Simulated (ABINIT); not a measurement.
# TiSi (Amm2) in ABINIT: optical spectrum with PBEsol

Aim: the optical spectrum of TiSi with PBEsol.

All numbers are computed with ABINIT 10.8.3 (patched build); they aren't measurements. Logs are shortened: lines on timing, memory, paths and dates and some standing lists are left out, and cuts for length are marked. The log counts tension as positive stress, the text compression.

**1. Starting point**

The structure is orthorhombic, space group Amm2 (No. 38). The conventional cell has a = 3.799 Å, b = 3.613 Å, c = 4.279 Å, α = 90.00°, β = 90.00°, γ = 90.00°. Ti (site symmetry mm2) is surrounded by 8 Si at 2.62 to 2.90 Å and 4 Ti at 2.80 Å. Si (site symmetry mm2) is surrounded by 8 Ti at 2.62 to 2.90 Å and 4 Si at 2.80 Å.

The cell comes from a database or a generator and needn't be the stable form of this composition.

**2. Optical spectrum, PBEsol**

The input, run.abi:

```
# Datasets
ndtset 3

# Pseudopotentials
pp_dirpath "./"
pseudos "Ti.upf, Si.upf"

# Structure
acell 3*1.0 Angstrom
rprim
     3.7989490000     0.0000000000     0.0000000000
     0.0000000000     1.8066970000     2.1394810000
     0.0000000000    -1.8066970000     2.1394810000
ntypat 2
znucl 22 14
natom 2
typat 1 2
chkprim 0
chksymtnons 0
tolsym 1.0e-6
xred
            0.0   0.0448360000   0.0448360000
            1/2   0.5566640000   0.5566640000

# Plane-wave basis
ecut 1034.032677 eV

# k points
ngkpt 8 12 12
nshiftk 1
shiftk 0.0 0.0 0.0
istwfk *1

# Exchange and correlation
ixc -116133

# Bands and occupations
occopt 3
tsmear 0.05 eV

# SCF cycle
nstep 80

# Output
iomode 3
prteig 0
prtebands 0

# Dataset 1: ground state
nband1 12
tolvrs1 1.0e-12
prtden1 1
prtwf1 0
kptopt1 1

# Dataset 2: empty bands at fixed density
iscf2 -3
getden2 1
nband2 24
nbdbuf2 4
tolwfr2 1.0e-12
nstep2 120
prtden2 0
kptopt2 1

# Dataset 3: wave functions and velocity matrix elements in the full zone
optdriver3 8
wfk_task3 "wfk_optics_fullbz"
getwfk3 2
nband3 20
kptopt3 1
prtevk3 1
inclvkb3 2
```

The input, optic.abi:

```
&FILES
 ddkfile_1 = 'runo_DS3_1_EVK.nc',
 ddkfile_2 = 'runo_DS3_2_EVK.nc',
 ddkfile_3 = 'runo_DS3_3_EVK.nc',
 wfkfile = 'runo_DS3_WFK.nc'
/
&PARAMETERS
 broadening = 0.005512,
 domega = 0.002,
 maxomega = 0.8,
 scissor = 0.000000,
 tolerance = 0.002
/
&COMPUTATIONS
 num_lin_comp = 3,
 lin_comp = 11,22,33,
 num_nonlin_comp = 0
/
```

Potentials or basis: PseudoDojo NC SR PBEsol v0.4 stringent.

Started as:

```sh
$ abinit run.abi > log 2>&1
$ optic optic.abi > optic.log 2>&1
```

run.abo:

```text
.Version 10.8.3 of ABINIT
 DATASET    1 : space group Am m 2 (# 38); Bravais oC (1-face-center ortho.)
================================================================================
 Values of the parameters that define the memory need for DATASET  1.
     intxc =       0    ionmov =       0      iscf =       7    lmnmax =       6
     lnmax =       6     mgfft =      40  mpssoang =       3    mqgrid =    3001
     natom =       2  nloc_mem =       1    nspden =       1   nspinor =       1
    nsppol =       1      nsym =       4    n1xccc =    2501    ntypat =       2
    occopt =       3   xclevel =       2
       mpw =        2256          nfft =       36000          nkpt =         215
================================================================================
================================================================================
[... 13 lines left out ...]
 DATASET    3 : space group Am m 2 (# 38); Bravais oC (1-face-center ortho.)
================================================================================
 Values of the parameters that define the memory need for DATASET  3.
     intxc =       0    ionmov =       0      iscf =       7    lmnmax =       6
     lnmax =       6     mgfft =      40  mpssoang =       3    mqgrid =    3001
     natom =       2  nloc_mem =       1    nspden =       1   nspinor =       1
    nsppol =       1      nsym =       4    n1xccc =    2501    ntypat =       2
    occopt =       3   xclevel =       2
       mpw =        2256          nfft =       36000          nkpt =         215
================================================================================
================================================================================

--------------------------------------------------------------------------------
------------- Echo of variables that govern the present computation ------------
--------------------------------------------------------------------------------
 -outvars: echo values of preprocessed input variables --------
            acell      1.8897261259E+00  1.8897261259E+00  1.8897261259E+00 Bohr
              amu      4.78800000E+01  2.80855000E+01
          chkprim           0
      chksymtnons           0
             ecut      3.80000000E+01 Hartree
           getden1          0
           getden2          1
           getden3          0
           getwfk1          0
           getwfk2          0
           getwfk3          2
             iscf1          7
             iscf2         -3
             iscf3          7
                       outvar_i_n : Printing only first  50 k-points.
              ixc     -116133
           jdtset        1    2    3
                       outvar_i_n : Printing only first  50 k-points.
         kptrlatt        8    0    0      0   12    0      0    0   12
          kptrlen      5.74317854E+01
            natom           2
            nband1         12
            nband2         24
            nband3         20
           nbdbuf1          0
           nbdbuf2          4
           nbdbuf3          0
           ndtset           3
            ngfft          40      30      30
             nkpt         215
            nstep1         80
            nstep2        120
            nstep3         80
             nsym           4
           ntypat           2
                       prtocc : prtvol=0, do not print more k-points.
                       prtocc : prtvol=0, do not print more k-points.
                       prtocc : prtvol=0, do not print more k-points.
           occopt           3
        optdriver1          0
        optdriver2          0
        optdriver3          8
           prtden1          1
           prtden2          0
           prtden3          1
        prtebands           0
           prteig           0
           prtevk1          0
           prtevk2          0
           prtevk3          1
            prtwf1          0
            prtwf2          1
            prtwf3          1
            rprim      3.7989490000E+00  0.0000000000E+00  0.0000000000E+00
                       0.0000000000E+00  1.8066970000E+00  2.1394810000E+00
                       0.0000000000E+00 -1.8066970000E+00  2.1394810000E+00
          spgroup          38
           tolsym      1.00000000E-06
           tolvrs1     1.00000000E-12
           tolvrs2     0.00000000E+00
           tolvrs3     0.00000000E+00
           tolwfr1     0.00000000E+00
           tolwfr2     1.00000000E-12
           tolwfr3     0.00000000E+00
           tsmear      1.83746611E-03 Hartree
            typat      1  2
         wfk_task1          0
         wfk_task2          0
         wfk_task3          7
                       outvars : Printing only first  50 k-points.
           xangst      0.0000000000E+00  4.3249019713E-18  1.9185154023E-01
                       1.8994745000E+00  5.7164859302E-17  2.3819441028E+00
            xcart      0.0000000000E+00  8.1728802471E-18  3.6254686787E-01
[... 178 lines left out ...]
--- !DatasetInfo
iteration_state: {dtset: 2, }
dimensions: {natom: 2, nkpt: 215, mband: 24, nsppol: 1, nspinor: 1, nspden: 1, mpw: 2256, }
cutoff_energies: {ecut:  38.0, pawecutdg:  -1.0, }
electrons: {nelect:   1.60000000E+01, charge:   0.00000000E+00, occopt:   3.00000000E+00, tsmear:   1.83746611E-03, }
meta: {optdriver: 0, ionmov: 0, optcell: 0, iscf: -3, paral_kgb: 0, }
...

 mkfilename : getden/=0, take file _DEN from output of DATASET   1.

 Real(R)+Recip(G) space primitive vectors, cartesian coordinates (Bohr,Bohr^-1):
 R(1)=  7.1789732  0.0000000  0.0000000  G(1)=  0.1392957  0.0000000  0.0000000
 R(2)=  0.0000000  3.4141625  4.0430331  G(2)=  0.0000000  0.1464488  0.1236695
 R(3)=  0.0000000 -3.4141625  4.0430331  G(3)=  0.0000000 -0.1464488  0.1236695
 Unit cell volume ucvol=  1.9819095E+02 bohr^3
 Angles (23,13,12)=  8.03592231E+01  9.00000000E+01  9.00000000E+01 degrees

 getcut: wavevector=  0.0000  0.0000  0.0000  ngfft=  40  30  30
         ecut(hartree)=     38.000   => boxcut(ratio)=   2.00789
--------------------------------------------------------------------------------

================================================================================

--- !BeginCycle
iteration_state: {dtset: 2, }
solver: {iscf: -3, nstep: 120, nline: 4, wfoptalg: 0, }
tolerances: {tolwfr: 1.00E-12, }
...

     iter   Etot(hartree)      deltaE(h)  residm     vres2
 Non-SCF case, kpt    1 (  0.00000  0.00000  0.00000), residuals and eigenvalues=
  2.29E-13  3.77E-13  6.38E-13  6.96E-13  2.36E-13  4.07E-13  2.69E-13  8.78E-13
  9.17E-13  6.22E-13  8.04E-13  4.25E-13  2.87E-13  8.32E-13  4.33E-13  7.79E-13
  8.82E-13  4.45E-13  6.33E-13  3.92E-13  7.98E-13  5.34E-13  3.57E-12  5.20E-09
 -1.7036E+00 -8.4043E-01 -8.2605E-01 -8.2191E-01 -5.7169E-02  2.8355E-01
  3.1269E-01  3.3197E-01  4.3138E-01  4.5753E-01  4.7434E-01  5.5993E-01
  5.9062E-01  6.0629E-01  6.8512E-01  8.2687E-01  9.8080E-01  9.9527E-01
  1.0241E+00  1.0506E+00  1.0642E+00  1.0705E+00  1.1288E+00  1.1571E+00
 prteigrs : prtvol=0 or 1, do not print more k-points.

--- !ResultsGS
iteration_state: {dtset: 2, }
comment   : Summary of ground state results
lattice_vectors:
- [  7.1789732,   0.0000000,   0.0000000, ]
- [  0.0000000,   3.4141625,   4.0430331, ]
- [  0.0000000,  -3.4141625,   4.0430331, ]
lattice_lengths: [   7.17897,    5.29175,    5.29175, ]
lattice_angles: [ 80.359,  90.000,  90.000, ] # degrees, (23, 13, 12)
lattice_volume:   1.9819095E+02
convergence: {deltae:  0.000E+00, res2:  0.000E+00, residm:  9.995E-13, diffor:  0.000E+00, }
etotal    :  -6.35775397E+01
entropy   :   0.00000000E+00
fermie    :   3.70661953E-01
cartesian_stress_tensor: null
pressure_GPa: null
xred      :
- [  0.0000E+00,   4.4836E-02,   4.4836E-02, Ti]
- [  5.0000E-01,   5.5666E-01,   5.5666E-01, Si]
cartesian_forces: null
force_length_stats: {min: null, max: null, mean: null, }
...

 Integrated electronic density in atomic spheres:
 ------------------------------------------------
 Atom  Sphere_radius  Integrated_density
    1        2.00000          9.58498722
    2        2.00000          1.73728210
================================================================================

 ----iterations are completed or convergence reached----

 Mean square residual over all n,k,spin=   48.277E-14; max=  99.946E-14
 reduced coordinates (array xred) for    2 atoms
       0.000000000000      0.044836000000      0.044836000000
       0.500000000000      0.556664000000      0.556664000000

 cartesian coordinates (angstrom) at end:
    1      0.00000000000000     0.00000000000000     0.19185154023200
    2      1.89947450000000     0.00000000000000     2.38194410276800
 length scales=  1.889726125908  1.889726125908  1.889726125908 bohr
              =  1.000000000000  1.000000000000  1.000000000000 angstroms
 Eigenvalues (hartree) for nkpt= 215  k points:
 kpt#   1, nband= 24, wtk=  0.00087, kpt=  0.0000  0.0000  0.0000 (reduced coord)
  -1.70361   -0.84043   -0.82605   -0.82191   -0.05717    0.28355    0.31269    0.33197
   0.43138    0.45753    0.47434    0.55993    0.59062    0.60629    0.68512    0.82687
   0.98080    0.99527    1.02414    1.05062    1.06424    1.07054    1.12879    1.15705
      occupation numbers for kpt#   1
   2.00000    2.00000    2.00000    2.00000    2.00000    2.00000    2.00000    2.00000
   0.00000    0.00000    0.00000    0.00000    0.00000    0.00000    0.00000    0.00000
   0.00000    0.00000    0.00000    0.00000    0.00000    0.00000    0.00000    0.00000
 prteigrs : prtvol=0 or 1, do not print more k-points.

--- !EnergyTerms
iteration_state     : {dtset: 2, }
comment             : Components of total free energy in Hartree
kinetic             :  2.51861787124834E+01
hartree             :  1.49692757559554E+01
xc                  : -1.02654222545196E+01
Ewald energy        : -4.49942790689874E+01
psp_core            :  1.82723891071865E+00
local_psp           : -5.13103402576550E+01
non_local_psp       :  1.01015283538509E+00
internal            : -6.35771953666194E+01
'-kT*entropy'       : -3.44736412236599E-04
total_energy        : -6.35775401030316E+01
...

--- !EnergyTermsDC
iteration_state     : {dtset: 2, }
comment             : '"Double-counting" decomposition of free energy'
band_energy         : -6.59514720741323E+00
Ewald energy        : -4.49942790689874E+01
psp_core            :  1.82723891071865E+00
xc_dc               : -1.38150076117245E+01
internal            : -6.35771949774065E+01
'-kT*entropy'       : -3.44736412236599E-04
total_energy_dc     : -6.35775397138187E+01
...

================================================================================
== DATASET  3 ==================================================================

--- !DatasetInfo
iteration_state: {dtset: 3, }
dimensions: {natom: 2, nkpt: 215, mband: 20, nsppol: 1, nspinor: 1, nspden: 1, mpw: 2256, }
cutoff_energies: {ecut:  38.0, pawecutdg:  -1.0, }
electrons: {nelect:   1.60000000E+01, charge:   0.00000000E+00, occopt:   3.00000000E+00, tsmear:   1.83746611E-03, }
meta: {optdriver: 8, wfk_task: 7, }
...

 mkfilename : getwfk/=0, take file _WFK from output of DATASET   2.

--------------------------------------------------------------------------------

 Computation of velocity matrix elements (DDK)

 Parameters extracted from the Abinit header:
    ecut:     38.0
    nkpt:    1152
    mband:   24
    nsppol:  1
    nspinor: 1
    useylm:  0
    inclvkb: 2
    bmin: 1, bmax: 24
    Computing diagonal and off-diagonal matrix elements
    Between band index bmin: 1, bmax: 24

== END DATASET(S) ==============================================================
================================================================================

 -outvars: echo values of variables after computation  --------
            acell      1.8897261259E+00  1.8897261259E+00  1.8897261259E+00 Bohr
           etotal1    -6.3577539714E+01
           etotal2    -6.3577539714E+01
           etotal3     0.0000000000E+00
            fcart1    -0.0000000000E+00 -4.1726458978E-20  6.8867501457E-04
                      -0.0000000000E+00  4.1726458978E-20 -6.8867501457E-04
            fcart3     0.0000000000E+00  0.0000000000E+00  0.0000000000E+00
                       0.0000000000E+00  0.0000000000E+00  0.0000000000E+00
            rprim      3.7989490000E+00  0.0000000000E+00  0.0000000000E+00
                       0.0000000000E+00  1.8066970000E+00  2.1394810000E+00
                       0.0000000000E+00 -1.8066970000E+00  2.1394810000E+00
           strten1     1.3854674786E-04  1.3710909619E-04  1.9532285063E-04
                       0.0000000000E+00  0.0000000000E+00  0.0000000000E+00
           strten3     0.0000000000E+00  0.0000000000E+00  0.0000000000E+00
                       0.0000000000E+00  0.0000000000E+00  0.0000000000E+00
           xangst      0.0000000000E+00  4.3249019713E-18  1.9185154023E-01
                       1.8994745000E+00  5.7164859302E-17  2.3819441028E+00
             xred      0.0000000000E+00  4.4836000000E-02  4.4836000000E-02
                       5.0000000000E-01  5.5666400000E-01  5.5666400000E-01
 Calculation completed.
```

Run time: 4.6 min. Hardware: 1 thread of Intel Xeon 6975P-C (Granite Rapids), shared host; peak memory 1.1 GiB.

What came out:

```yaml
Free_energy: -1730.0330 eV
Pressure: -4.6 GPa
Largest_force: 0.035 eV/Å
Band_gap_on_the_k_mesh: none (metal or under the smearing width)
```

Forces on the atoms (eV/Å):
```
Ti   0.000  0.000  0.035
Si   0.000  0.000 -0.035
```

Dielectric function (mean over the directions given):
| energy (eV) | real part | imaginary part |
| --- | --- | --- |
| 0.33 | 64.86 | 60.21 |
| 0.76 | 21.05 | 37.53 |
| 1.31 | 9.10 | 26.76 |
| 1.74 | 8.01 | 20.34 |
| 2.29 | 4.94 | 17.69 |
| 2.83 | 5.61 | 15.59 |
| 3.27 | 3.30 | 14.57 |
| 3.81 | 1.92 | 12.13 |
| 4.25 | 4.01 | 12.69 |
| 4.79 | 0.98 | 13.61 |
| 5.33 | -2.03 | 13.05 |
| 5.77 | -3.32 | 11.82 |
| 6.31 | -3.93 | 9.74 |
| 6.75 | -5.98 | 8.55 |
| 7.29 | -5.50 | 5.42 |
| 7.84 | -3.87 | 4.33 |
| 8.27 | -3.59 | 4.22 |
| 8.82 | -3.73 | 3.30 |
| 9.36 | -3.38 | 2.26 |
| 9.80 | -2.79 | 2.05 |
| 10.34 | -2.74 | 1.77 |
| 10.78 | -2.43 | 1.26 |
| 11.32 | -2.03 | 1.03 |
| 11.86 | -1.61 | 0.87 |
| 12.30 | -1.48 | 0.80 |
| 12.84 | -1.29 | 0.66 |
| 13.28 | -1.11 | 0.54 |
| 13.82 | -0.92 | 0.39 |
| 14.37 | -0.71 | 0.32 |
| 14.80 | -0.55 | 0.27 |
| 15.35 | -0.41 | 0.29 |
| 15.89 | -0.29 | 0.24 |
| 16.33 | -0.19 | 0.22 |
| 16.87 | -0.10 | 0.23 |
| 17.31 | -0.02 | 0.18 |
| 17.85 | 0.08 | 0.18 |
| 18.39 | 0.16 | 0.19 |
| 18.83 | 0.18 | 0.18 |
| 19.38 | 0.26 | 0.17 |
| 19.92 | 0.28 | 0.19 |

Caveat: the intraband (Drude) term is left out; spectra need much finer meshes, so this one isn't converged; independent-particle spectra lack excitons.
